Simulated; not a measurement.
## Relaxing K2NaYF6

All numbers below come from DFT PBE, scalar-relativistic, plane waves, PAW.

The start is a database structure of K2NaYF6, space group Fm-3m (No. 225).

The final relaxation ran on this input, with the default PAW datasets:

```yaml
crystal:
  lattice:
    - [0.0, 4.458286, 4.458286]
    - [4.458286, 0.0, 4.458286]
    - [4.458286, 4.458286, 0.0]
  atoms:
    - { symbol: K, position: [0.75, 0.75, 0.75] }
    - { symbol: K, position: [0.25, 0.25, 0.25] }
    - { symbol: Na, position: [0.5, 0.5, 0.5] }
    - { symbol: "Y", position: [0.0, 0.0, 0.0] }
    - { symbol: F, position: [0.755598, 0.244402, 0.244402] }
    - { symbol: F, position: [0.244402, 0.244402, 0.755598] }
    - { symbol: F, position: [0.244402, 0.755598, 0.755598] }
    - { symbol: F, position: [0.244402, 0.755598, 0.244402] }
    - { symbol: F, position: [0.755598, 0.244402, 0.755598] }
    - { symbol: F, position: [0.755598, 0.755598, 0.244402] }
basis:
  ecutwfc: 420
kpoints:
  mp_grid: { grid: [6, 6, 6] }
hamiltonian:
  xc: pbe
scf:
  occupations: { method: gaussian, width: 0.02 }
output:
  forces: true
  stress: true
  eigenvalues: true
relax:
  adjacent_minimum: "off"
  f_tol: 0.01
  max_steps: 80
  cell: { stress_tol: 0.05 }
```

Launched as:

```bash
dft run input.yaml --threads 1 --pin off --max-ram 2560MiB --backend cpu --events-out ev --progress --plain --runs-dir out
```

Time: 38 s on 1 thread of Arm Neoverse V1, with other jobs on the host, peak memory 0.49 GiB.

The program printed at the end:

```
SCF converged after 5 iterations
Free energy (F): -13277.260666 eV
Harris-Foulkes:  -13277.260666 eV  (|F-HF|=2.91e-11)
Internal energy: -13277.260666 eV  (E = F + TS)
E sigma→0 (E₀):  -13277.260666 eV
Fermi energy:    4.111793 eV
--- Per-component energies (eV) ---
  E_band       = -791.633637
  E_kinetic    = 2176.708955
  E_local      = -6944.377674  (includes V_loc(G=0)·N_el)
  E_nonlocal   = 629.556617
  E_hartree    = 2545.680714
  E_xc         = -966.576504
  E_vxc        = -1198.906548  (∫ρ·V_xc dr)
  E_paw        = -5854.538756  (= ΣΔE_a)
  E_vpaw       = -545.989047  (= ΣTr[D̂ρ^β])
  E_aug_tail   = 0.012230  (compensation charges beyond the density's cutoff)
  E_ewald      = -4863.726247
  E_smearing   =  0.000000  (= −TS)
  E_closure    = 0.000000  (closes the sum)
  Σ components = -13277.260666   (vs F -13277.260666, Δ=0.00e0)
--- Forces (eV/Å), atoms counted from 1 ---
  atom   1  K      0.00000000     0.00000000     0.00000000
  atom   2  K      0.00000000     0.00000000     0.00000000
  atom   3  Na     0.00000000     0.00000000     0.00000000
  atom   4  Y      0.00000000     0.00000000     0.00000000
  atom   5  F     -0.00122574     0.00000000     0.00000000
  atom   6  F      0.00000000     0.00000000    -0.00122574
  atom   7  F      0.00122574     0.00000000     0.00000000
  atom   8  F      0.00000000    -0.00122574     0.00000000
  atom   9  F      0.00000000     0.00122574     0.00000000
  atom  10  F      0.00000000     0.00000000     0.00122574
  max |Σ_I F_I| component: 5.06e-19 eV/Å
--- Stress (GPa, compression-positive) ---
       -0.032546       0.000000       0.000000
        0.000000      -0.032546       0.000000
        0.000000       0.000000      -0.032546
  P = ⅓ Tr σ = -0.0325 GPa (-0.325 kbar)
--- Relaxed structure (3 steps of the walk, 3 accepted, 1 SCFs on fresh bases) ---
  F+E_penalty+E_count = -13277.26066551 eV   max|allowed force component| = 1.226e-3 eV/Å   (the final SCF, on the basis selected at the relaxed cell)
  cell:  # Å, volume = 176.2105 Å³
    - [0.000000, 4.449733, 4.449733]
    - [4.449733, 0.000000, 4.449733]
    - [4.449733, 4.449733, 0.000000]
  atoms:
    - { symbol: K, position: [0.75, 0.75, 0.75] }
    - { symbol: K, position: [0.25, 0.25, 0.25] }
    - { symbol: Na, position: [0.5, 0.5, 0.5] }
    - { symbol: Y, position: [0.000000, 0.000000, 0.000000] }
    - { symbol: F, position: [0.756332, 0.243668, 0.243668] }
    - { symbol: F, position: [0.243668, 0.243668, 0.756332] }
    - { symbol: F, position: [0.243668, 0.756332, 0.756332] }
    - { symbol: F, position: [0.243668, 0.756332, 0.243668] }
    - { symbol: F, position: [0.756332, 0.243668, 0.756332] }
    - { symbol: F, position: [0.756332, 0.756332, 0.243668] }
```

Absolute energies hang on the potentials; compare differences alone.

The result has space group Fm-3m (No. 225). Around K lie 12 F at 3.15 Å; around Na lie 6 F at 2.28 Å; around Y lie 6 F at 2.17 Å; F has 1 Y at 2.17 Å and 1 Na at 2.28 Å.

Against the elements it lies at -3.305 eV/atom. Energies over the elements count from the elements' standard structures at the same level (F₂ as a molecule), with no empirical corrections.

A structure relaxed within its symmetry needn't be a true minimum.